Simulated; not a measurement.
YC2:

```
CELL_PARAMETERS angstrom
-1.83855 1.83855 3.09410
1.83855 -1.83855 3.09410
1.83855 1.83855 -3.09410
ATOMIC_POSITIONS crystal
Y 0.00000 0.00000 0.00000
C 0.60490 0.60490 0.00000
C 0.39510 0.39510 0.00000
```

Below is the output of the program for this cell. Logs are shortened: lines on timing, memory, paths and dates and some standing lists are left out, and cuts for length are marked.

```text
Warning: RAYON_NUM_THREADS=2 ignored (pool sized by the plan → 2); use --threads N
Engine: dft, x86_64-unknown-linux-gnu
Pseudopotentials: kind: paw
Pseudopotential: Y, paw, valence charge 11, recommended cutoff 420 eV (normal), Y.paw
Pseudopotential: C, paw, valence charge 4, recommended cutoff 420 eV (normal), C.paw
Functional definition: PBEsol
  exchange = pbesol_x
  correlation = pbesol_c
Crystal: 3 atoms, lattice volume = 41.836 Å³
Basis set: ecut = 420 eV, 815 PW (Γ), exchange–correlation on 60×60×60 points (8 copies of the dense FFT grid, shifted against one another)
Bands: 14, of which v1, the nominal top of the filled ones, is band 10 counted from 1 (9 counted from 0)
Symmetry: 16 space group operations
Space group: I4/mmm (ITA 139), of the structure as read, at distance tolerance 3.5e-5 Å
k-points: 102 of 1000
Non-local potential: Y, projectors of the file, l = 0: 3, l = 1: 2, l = 2: 2, l = 3: 1
Non-local potential: C, projectors of the file, l = 0: 2, l = 1: 2, l = 2: 1
PAW form: soft (Blöchl's): semilocal exchange-correlation on the pseudo side does not see the compensation charge
PAW frozen core: Y, regenerated for the run's functional, and the local potential with it (the file was generated under x = pbe(κ = 0.804, μ = 0.2195149727645171), c = pbe(β = 0.06672455060314922))
PAW frozen core: C, regenerated for the run's functional, and the local potential with it (the file was generated under x = pbe(κ = 0.804, μ = 0.2195149727645171), c = pbe(β = 0.06672455060314922))
PAW one-centre angular grid: Y, 590 points (default); XC on 64 Gauss nodes
PAW one-centre angular grid: C, 110 points (default); XC on 64 Gauss nodes
Initial density: superposition of atomic densities (neutral atoms: chi_scale 0, normalization atom), corrected by the library's trained network
Initial wavefunctions: pseudopotential atomic-orbital guess
Functional: x = pbesol(κ = 0.804, μ = 0.12345679012345678), c = pbesol(β = 0.046)
SCF iter   1: F=—  HF=-4289.100109 eV  |F-HF|=—  |Δ(HF+E_count)|=         —  Δρ=6.98e-3  dr2=2.71e-2  ethr=1.77e-3  ⟨swp⟩=5.8  Hψ=7264  notcnv=0
preconditioner: auto → Kerker (q_TF=auto, 2.392 Å⁻¹)  [metal: Δε(μ)=0.056 eV  Ē_g=15.356 eV  σ=0.050 eV  W_gap=0.26  n_scr=10 (ndim 8)  ℏωp=23.7 eV  f_vac=0.000  D(μ)=0.81/eV (n_scr^D=0)]
SCF iter   2: F=—  HF=-4289.093984 eV  |F-HF|=—  |Δ(HF+E_count)|=   6.13e-3  Δρ=2.77e-3  dr2=4.31e-3  ethr=1.42e-4  ⟨swp⟩=1.7  Hψ=2350  notcnv=0  defer=4
SCF iter   3: F=—  HF=-4289.093166 eV  |F-HF|=—  |Δ(HF+E_count)|=   8.18e-4  Δρ=6.04e-4  dr2=1.14e-4  ethr=2.27e-5  ⟨swp⟩=2.0  Hψ=1888  notcnv=0  defer=4
SCF iter   4: F=—  HF=-4289.093177 eV  |F-HF|=—  |Δ(HF+E_count)|=   1.14e-5  Δρ=1.18e-4  dr2=3.46e-6  ethr=5.99e-7  ⟨swp⟩=2.5  Hψ=2366  notcnv=0  defer=4
SCF iter   5: F=—  HF=-4289.093178 eV  |F-HF|=—  |Δ(HF+E_count)|=   1.12e-6  Δρ=4.73e-5  dr2=7.13e-7  ethr=1.82e-8  ⟨swp⟩=2.5  Hψ=2298  notcnv=0  defer=4
SCF iter   6: F=-4289.093179 eV  HF=-4289.093179 eV  |F-HF|=5.84e-9  |Δ(HF+E_count)|=   3.10e-7  Δρ=7.43e-6  dr2=1.86e-8  ethr=5.26e-10  ⟨swp⟩=3.6  Hψ=6015  notcnv=0
SCF 1 converged in 6 iterations: F = -4289.093179 eV  dr2 = 1.86e-8
  greatest PAW one-centre occupation: 0.992 electrons in one spin orbital (limit 2), on the Y atom at site 0 (counted from 0), in its partial waves of l = 0
SCF converged after 6 iterations
Free energy (F): -4289.093179 eV
Harris-Foulkes:  -4289.093179 eV  (|F-HF|=5.84e-9)
Internal energy: -4289.086172 eV  (E = F + TS)
E sigma→0 (E₀):  -4289.089675 eV
Entropy (-TS):   -0.007007 eV (-2.336 meV/atom)
Fermi energy:    10.746714 eV
--- Per-component energies (eV) ---
  E_band       = -86.071698
  E_kinetic    = 479.503737
  E_local      = -713.230013  (includes V_loc(G=0)·N_el)
  E_nonlocal   = 106.546295
  E_hartree    = 212.338862
  E_xc         = -267.037896
  E_vxc        = -316.681203  (∫ρ·V_xc dr)
  E_paw        = -2963.164794  (= ΣΔE_a)
  E_vpaw       = -66.889189  (= ΣTr[D̂ρ^β])
  E_aug_tail   = 0.000018  (compensation charges beyond the density's cutoff)
  E_ewald      = -1144.233354
  E_core_change = 0.190974  (= ΣΔE_core)
  E_smearing   = -0.007007  (= −TS)
  E_closure    = -0.000000  (closes the sum)
  Σ components = -4289.093179   (vs F -4289.093179, Δ=0.00e0)
--- Forces (eV/Å), atoms counted from 1 ---
  atom   1  Y      0.00000000     0.00000000     0.00000000
  atom   2  C     -0.00000000     0.00000000     0.15162704
  atom   3  C      0.00000000     0.00000000    -0.15162704
  max |Σ_I F_I| component: 8.33e-17 eV/Å
--- Stress (GPa, compression-positive) ---
       -4.016670       0.000000      -0.000000
        0.000000      -4.016670       0.000000
        0.000000      -0.000000      -2.668103
  P = ⅓ Tr σ = -3.5671 GPa (-35.671 kbar)
--- Band table (eV; the first three rows and the last of 102) ---
  k-point 0: bands = ["-31.7304", "-11.7319", "-11.7319", "-11.5496", "-4.7584", "4.9998", "6.0267", "7.5075", "7.5075", "10.2484", "10.2484", "11.1833", "13.2033", "13.7063"]
  k-point 1: bands = ["-31.7257", "-11.7856", "-11.7539", "-11.5579", "-4.6209", "5.0043", "5.8359", "6.9469", "7.3526", "9.9245", "10.8263", "11.7089", "13.5113", "14.6329"]
  k-point 2: bands = ["-31.7133", "-11.9026", "-11.8114", "-11.5799", "-4.3529", "4.8891", "5.5065", "6.4066", "7.1057", "9.2261", "12.2663", "12.9781", "13.8949", "16.3250"]
  k-point 101: bands = ["-31.7073", "-11.8621", "-11.8009", "-11.8009", "-4.4028", "3.6424", "6.8158", "6.8158", "8.0256", "9.8872", "14.3468", "14.7507", "14.7507", "14.7517"]
```

Task: Write the input and the command behind it.

Result: Single point with PBEsol, no spin polarisation. The files as run (others can give the same):

input.yaml
```yaml
crystal:
  lattice:
    - [-1.83855, 1.83855, 3.0941]
    - [1.83855, -1.83855, 3.0941]
    - [1.83855, 1.83855, -3.0941]
  atoms:
    - { symbol: "Y", position: [0.0, 0.0, 0.0] }
    - { symbol: C, position: [0.6049, 0.6049, 0.0] }
    - { symbol: C, position: [0.3951, 0.3951, 0.0] }
hamiltonian:
  xc: pbesol
  pseudopotentials: { kind: paw }
kpoints:
  mp_grid: { grid: [10, 10, 10] }
scf:
  occupations: { method: fermi_dirac, width: 0.05 }
output:
  forces: true
  stress: true
  eigenvalues: true
```

Potentials or basis: built-in PAW.
Command:
```console
$ dft run input.yaml --threads 2 --pin off --max-ram 5632MiB --backend cpu --events-out ev --progress --plain --runs-dir out
```

Caveat: the PAW data sets come from PBE, with cores solved anew for the run's functional, which leaves a small shift of forces and pressure.

Time and hardware: the PBEsol single point behind this (3 atoms in its input) took 1.3 s (wall time) on 2 threads of Intel Xeon Platinum 8488C (Sapphire Rapids), with a peak memory of 0.41 GiB. The host was shared, so the time is rough. The program was a development build.
